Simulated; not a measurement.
Molecular dynamics on a 1×1×1 supercell (8 atoms) of InAgSeS (I2_12_12_1), relaxed with r2SCAN. Forces come from PBE in a PAW code: Langevin thermostat and barostat (NPT), 300 K, steps of 3 fs. Spin polarisation is off, nuclei are classical, and the run is far too short for thermal averages.

```yaml
crystal:
  lattice:
    - [-2.9645956832, 3.0469460495, 5.8081752768]
    - [2.9645956832, -3.0469460495, 5.8081752768]
    - [2.9645956832, 3.0469460495, -5.8081752768]
  atoms:
    - { symbol: In, position: [0.1255535132, 0.3755535132, 0.75] }
    - { symbol: In, position: [0.3744464868, 0.1244464868, 0.25] }
    - { symbol: Ag, position: [0.6429278539, 0.8929278539, 0.75] }
    - { symbol: Ag, position: [0.8570721461, 0.6070721461, 0.25] }
    - { symbol: Se, position: [0.25, -0.0038624518, 0.7461375482] }
    - { symbol: Se, position: [0.75, 0.5038624518, 0.7538624518] }
    - { symbol: S, position: [0.479337337, 0.75, 0.229337337] }
    - { symbol: S, position: [0.020662663, 0.25, 0.270662663] }
kpoints:
  mp_grid: { grid: [4, 4, 4] }
hamiltonian:
  xc: pbe
scf:
  occupations: { method: fermi_dirac, width: 0.026 }
md:
  ensemble: npt_langevin
  temperature: 300
  timestep: 3.0
  n_steps: 30
  initial_velocities: maxwell_boltzmann
  seed: 8129
```

Command: `dft run input.yaml --threads 4 --pin off --max-ram 4608MiB --backend cpu --events-out ev --progress --plain --runs-dir out`. It ended after 7.6 min on 4 threads of Arm Neoverse N1 (shared host), load about 0.8 per core; peak host memory 1.2 GiB.

```csv
step,t (fs),T (K),free energy F from step 0 (meV/atom),kinetic energy (meV/atom),pressure (GPa),volume (Å³/atom),largest force (eV/Å)
0,0,262,0.0,33.9,1.76,26.23,0.19
1,3,234,0.6,30.3,1.76,26.23,0.33
2,6,246,1.9,31.8,1.79,26.24,0.49
3,9,211,3.8,27.3,1.80,26.24,0.64
4,12,156,5.9,20.1,1.77,26.26,0.76
5,15,133,7.4,17.1,1.69,26.30,0.84
6,18,140,8.8,18.1,1.59,26.36,0.90
7,21,157,10.0,20.2,1.47,26.43,0.95
8,24,154,10.9,20.0,1.29,26.51,0.97
9,27,137,11.8,17.7,1.11,26.59,0.96
10,30,140,12.5,18.1,0.93,26.67,0.93
11,33,154,13.3,19.9,0.77,26.74,0.91
12,36,176,14.3,22.8,0.60,26.82,0.91
13,39,157,15.3,20.3,0.42,26.90,0.93
14,42,174,16.0,22.5,0.28,26.96,0.97
15,45,188,16.4,24.3,0.15,27.03,1.01
16,48,198,16.6,25.6,0.02,27.09,1.06
17,51,206,16.8,26.7,-0.12,27.16,1.09
18,54,225,16.8,29.0,-0.25,27.22,1.12
19,57,233,16.7,30.1,-0.38,27.28,1.14
20,60,300,16.4,38.8,-0.45,27.33,1.15
21,63,325,15.7,42.0,-0.54,27.37,1.11
22,66,368,15.4,47.6,-0.62,27.42,1.07
23,69,359,15.6,46.4,-0.71,27.46,1.03
24,72,325,16.2,42.0,-0.76,27.48,1.00
```

The temperature starts at 262 K, is lowest at step 5 (133 K, 15 fs) and ends at 325 K. The atoms start on their lattice sites with kinetic energy alone, so much of it first passes into potential energy. The first value is 7/8 of the setting, since velocities are drawn without the motion of the centre of mass and T is counted over all atoms. The job's limit cut the run after 24 of 30 steps.

Positions (Å) and forces (eV/Å) at step 24:
```
cell (Å): -3.011 3.095 5.899; 3.011 -3.095 5.899; 3.011 3.095 -5.899
In   2.999   1.570  -1.457     0.055   0.018   0.074
In   0.066   1.611   1.495    -0.316  -0.228  -0.224
Ag   3.070   1.615   4.697    -0.199  -0.199  -0.454
Ag   0.120   1.621   7.064    -0.083  -0.103   0.170
Se   1.455   3.095  -2.967     0.241   0.299   0.000
Se   1.572   3.157   2.950     0.099   0.046  -0.012
S    1.559  -0.003   5.837    -0.064  -0.762   0.183
S    1.502   0.032  -0.013     0.268   0.930   0.263
```
